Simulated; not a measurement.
# Structures of BeSe: which is lowest?

Plane-wave DFT with scalar-relativistic PAW potentials, cutoff 420 eV, Γ-centred meshes chosen by cell and gap, Gaussian smearing with energies taken to zero width. Every cell was relaxed (cell and atoms) in a run of its own, within the symmetry of its start. Functional: PBEsol.

Relaxed structures (starts from databases or built by putting these elements on another compound's sites):
A. P6_3mc, 4 atoms in the computed cell, a = 3.615 Å, c = 5.964 Å; sites (symmetry × multiplicity) Be 3m. × 2, Se 3m. × 2; start: built
B. F-43m, 2 atoms in the computed cell, a = 5.129 Å; sites (symmetry × multiplicity) Be -43m × 4, Se -43m × 4; start: database

**Question.** Rank them by energy. Could pressure change the order?

**Answer.**
| structure | group | E − E(lowest) (meV/atom) | V (Å³/atom) | gap on mesh (eV) |
| --- | --- | --- | --- | --- |
| B | F-43m | 0.0 | 16.86 | 2.47 |
| A | P6_3mc | 5.3 | 16.88 | 3.09 |

B is lowest, 5 meV/atom under A. The two lowest differ in volume by under 3 %, too little for a first-order estimate of what pressure does to that pair (other pairs aren't weighed here); with rigid cells even 3 % in favour of the higher one would need about 2 GPa. Other structures may lie lower than all of these, and vibrations aren't counted.

An odd mesh misses points on the zone edge, so a gap read on it can be too wide.

Cost: of two timed runs behind this (PBEsol cell relaxation; inputs of 2 to 4 atoms), the shorter took 1.5 s of wall time and the longer 35 s, on 1 to 4 threads of Arm Neoverse V1 or Intel Xeon Platinum 8259CL (Skylake/Cascade Lake). Launch command of the longer: `dft run input.yaml --threads 1 --pin off --max-ram 2560MiB --backend cpu --events-out ev --progress --plain --runs-dir out`. The hosts were shared with other jobs. The program was a development build.
